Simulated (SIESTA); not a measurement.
The system is TiPbO3.

```
Pb Ti O
1.0
     3.96905    0.00000    0.00000
     0.00000    3.96905    0.00000
     0.00000    0.00000    3.96905
Pb Ti O
1 1 3
Cartesian
  0.0000 0.0000 0.0000
  1.9845 1.9845 1.9845
  0.0000 1.9845 1.9845
  1.9845 1.9845 0.0000
  1.9845 0.0000 1.9845
```

Measurements of this composition are mostly on another form, of space group No. 99.

```yaml
Program: SIESTA 5.4.2
Task: single point
Functional: PBE
Potentials_or_basis: PseudoDojo 0.4 standard (PBE files)
Basis: DZP (energy shift 0.002 Ry)
Grid_cutoff: 800 Ry
Energy_shift: 0.002 Ry
k_mesh: 7 × 7 × 7
Occupations: fermi-dirac, width 0.05 eV
Spin: no spin polarisation
```

On this cell: pressure 0.8 GPa; largest force zero by symmetry; band gap on the k mesh 1.73 eV, indirect (least direct gap 1.75 eV).

The same run follows on a disturbed copy (atoms moved at random, drawn with an rms of 0.05 Å):

```
CELL_PARAMETERS angstrom
3.96905 0.00000 0.00000
0.00000 3.96905 0.00000
0.00000 0.00000 3.96905
ATOMIC_POSITIONS crystal
Pb 0.00748 0.99342 0.99525
Ti 0.50395 0.50385 0.51467
O 0.99577 0.50593 0.50395
O 0.50259 0.49524 0.98980
O 0.50440 0.99824 0.50542
```

Task: What changes?

Result: The energy moves by +4.0 meV/atom; pressure 1.8 GPa; largest force 0.466 eV/Å; band gap on the k mesh 1.78 eV, indirect (least direct gap 1.80 eV).

Forces on the atoms (eV/Å):
```
Pb  -0.044  0.075  0.126
Ti   0.100 -0.053 -0.052
O    0.258 -0.093 -0.249
O   -0.149  0.038  0.440
O   -0.168  0.030 -0.263
```

Stress tensor (GPa, compression positive):
```
 1.49 -0.06 -0.11
-0.06  1.46  0.08
-0.11  0.08  2.38
```

Caveats: semicore shells carry a single zeta, which can move pressures by several GPa and volumes by a few percent; spin-orbit coupling is left out, which as a rule narrows the gap of such compounds by several tenths of an eV; an odd mesh through Γ misses points on the zone boundary, where band edges often lie; the basis of atomic orbitals isn't converged, which shifts pressures, moduli and gaps.

Timing: two timed runs behind this (PBE single point; inputs of 5 atoms) took 2.6 min of wall time each, on one thread of Arm Neoverse V2. Launch command: `siesta < TiPbO3.fdf > TiPbO3.out 2>&1`. The hosts were shared, so the times are rough.
